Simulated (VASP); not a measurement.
This VASP 6.6.1 run on CuPt needs a look.

run.py

```python
from ase.calculators.vasp import Vasp
from ase.io import read
from ase.optimize import BFGS

atoms = read('CuPt.cif')
calc = Vasp(
    directory='calc',
    xc='blyp',
    pp='PBE',
    setups='recommended',
    prec='Accurate',
    encut=520,
    ediff=1e-06,
    ismear=1,
    sigma=0.1,
    lreal=False,
    lasph=True,
    nelm=72,
    algo='Normal',
    isif=2,
    lwave=False,
    lcharg=False,
    kpts=[11, 11, 11],
    gamma=True,
    nbands=8,
)
atoms.calc = calc
opt = BFGS(atoms, trajectory='relax.traj')
converged = opt.run(fmax=0.01, steps=30)
print('converged:', converged)

print('energy (eV):', atoms.get_potential_energy())
print('free energy (eV):', atoms.get_potential_energy(force_consistent=True))
print('forces (eV/A):')
print(atoms.get_forces())
print('stress (eV/A^3, Voigt):', atoms.get_stress())
print('Fermi level (eV):', calc.get_fermi_level())
print('cell (A, degrees):', atoms.cell.cellpar())
print('volume (A^3):', atoms.get_volume())
print('scaled positions:')
print(atoms.get_scaled_positions())
```

Contents of CuPt.cif:

```cif
data_CuPt
_cell_length_a 4.52657364
_cell_length_b 4.52657364
_cell_length_c 4.52657364
_cell_angle_alpha 35.02999647
_cell_angle_beta 35.02999647
_cell_angle_gamma 35.02999647
_space_group_name_H-M_alt 'P1'
_space_group_name_Hall 'P 1'
_space_group_IT_number 1
loop_
_space_group_symop_operation_xyz
'x,y,z'
loop_
_atom_site_label
_atom_site_type_symbol
_atom_site_symmetry_multiplicity
_atom_site_Wyckoff_symbol
_atom_site_fract_x
_atom_site_fract_y
_atom_site_fract_z
_atom_site_occupancy
Pt1 Pt 1 a 0.4923730000 0.4870050000 0.5123720000 1
Cu1 Cu 1 a -0.0001350000 -0.0173960000 0.0164500000 1
```

Potentials or basis: VASP PAW PBE potentials, release 64 (Pt, Cu).

Run with:

```bash
$ python run.py
```

Output:

```text
ase.calculators.calculator.CalculationFailed: vasp in <dir> returned an error: 1 stderr is in vasp.out
```

OUTCAR:

```text
ENCUT = 520.000000
   EDIFF = 1.00e-06
   GGA = B5
[... 109 lines left out ...]
  0.000000  0.181818 -0.000000      2.000000
[... 16 lines left out ...]
 -0.090909 -0.181818  0.000000      2.000000
  0.090909  0.000000  0.181818      2.000000
 [... further k-points ...]
```

Among its messages:

```text
The number of bands is not sufficient to hold all electrons. I am sorry, but this calculation does not make sense. If you want to calculate only selected states, you need to set either EFERMI or EREF. EREF specifies around which energy states are supposed to be calculated. I found NBANDS = 8, NELECT = 21. ---->  I REFUSE TO CONTINUE WITH THIS SICK JOB ... BYE!!! <----
```

**Question.** What happened, and what is wrong with the input?

**Answer.** The input was rejected before any iteration. The input holds a flaw that was put in on purpose: too few bands (NBANDS = 8).

Cost: the BLYP relaxation behind this (2 atoms in its input) lasted 6.9 s of wall time on one MPI rank of Intel Xeon Platinum 8375C (Ice Lake). The host was shared with other jobs, which can slow a run.
